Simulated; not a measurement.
What does the program print for the nuclei with this input?

The cell is a computed structure from the Materials Project (it need not be an observed phase), taken as it stands.

```yaml
crystal:
  lattice:
    - [7.73408901, 0.0, 0.0]
    - [0.0, 7.73408901, 0.0]
    - [0.0, 0.0, 5.95529261]
  atoms:
    - { symbol: Rb, position: [0.5, 0.5, 0.0] }
    - { symbol: Rb, position: [0.0, 0.0, 0.0] }
    - { symbol: Rb, position: [0.1837913, 0.6837913, 0.5] }
    - { symbol: Rb, position: [0.8162087, 0.3162087, 0.5] }
    - { symbol: Rb, position: [0.6837913, 0.8162087, 0.5] }
    - { symbol: Rb, position: [0.3162087, 0.1837913, 0.5] }
    - { symbol: H, position: [0.5, 0.5, 0.5] }
    - { symbol: H, position: [0.0, 0.0, 0.5] }
    - { symbol: H, position: [0.60804801, 0.10804801, 0.80675751] }
    - { symbol: H, position: [0.39195199, 0.89195199, 0.80675751] }
    - { symbol: H, position: [0.10804801, 0.39195199, 0.80675751] }
    - { symbol: H, position: [0.89195199, 0.60804801, 0.80675751] }
    - { symbol: H, position: [0.39195199, 0.89195199, 0.19324249] }
    - { symbol: H, position: [0.60804801, 0.10804801, 0.19324249] }
    - { symbol: H, position: [0.89195199, 0.60804801, 0.19324249] }
    - { symbol: H, position: [0.10804801, 0.39195199, 0.19324249] }
    - { symbol: Pt, position: [0.5, 0.0, 0.0] }
    - { symbol: Pt, position: [0.0, 0.5, 0.0] }
kpoints:
  mp_grid: { grid: [4, 4, 5] }
scf:
  occupations: { method: fermi_dirac, width: 0.05 }
hamiltonian:
  xc: pbe
  pseudopotentials: { kind: paw }
output:
  forces: true
  stress: true
  populations: true
  efg:
    quadrupole_moments_barn: { Rb: 0.1335, H: 0.00285783 }
    contact_densities: true
  write_density: true
  write_potential: true
  elf: true
  volumetric_format: npy
```

```sh
dft run input.yaml --threads 1 --pin off --max-ram 2560MiB --backend cpu --events-out ev --progress --plain --runs-dir out
```

Of the output, the block on the nuclei alone is shown; the set-up, the SCF iterations, energies, forces and stress are cut. One atom of each set with nearly equal values is shown.

```
--- PAW observables at the nuclei: V_zz in 10²¹ V/m², potentials from the cell's mean, atoms counted from 1 ---
  atom   1  Rb V_zz =    -1.770126   η = 0.0000   by run symmetry: allowed   C_q = -5.7140 MHz
            electrostatic potential = -5304.049275 V   contact ρ = 361971.557368 e/Å³
  atom   3  Rb V_zz =    -2.493257   η = 0.4046   by run symmetry: allowed   C_q = -8.0483 MHz
            electrostatic potential = -5304.368096 V   contact ρ = 361973.355849 e/Å³
  atom   7  H  V_zz =    -0.035444   η = 0.0000   by run symmetry: allowed   C_q = -0.0024 MHz
            electrostatic potential = -42.734635 V   contact ρ = 2.666635 e/Å³
  atom   9  H  V_zz =    +1.296039   η = 0.0384   by run symmetry: allowed   C_q = +0.0896 MHz
            electrostatic potential = -41.236852 V   contact ρ = 2.848718 e/Å³
  atom  17  Pt V_zz =   +64.216201   η = 0.0562   by run symmetry: allowed
            electrostatic potential = -16107.509684 V   contact ρ = 12084638.885196 e/Å³
```

The run took 31 s of wall time (31 s of CPU time) and 0.81 GiB at its peak, on 1 thread of Intel Xeon Platinum 8375C CPU @ 2.90GHz (Ice Lake) (x86_64; 48 cores open to the job, memory cap 2.5 GiB, no GPU), a shared host with a load of 0.5 a core.

Spin–orbit coupling is left out, which by the program's warning shifts gradients at and beside heavy atoms such as Pt by some per cent, and by up to a factor of two.
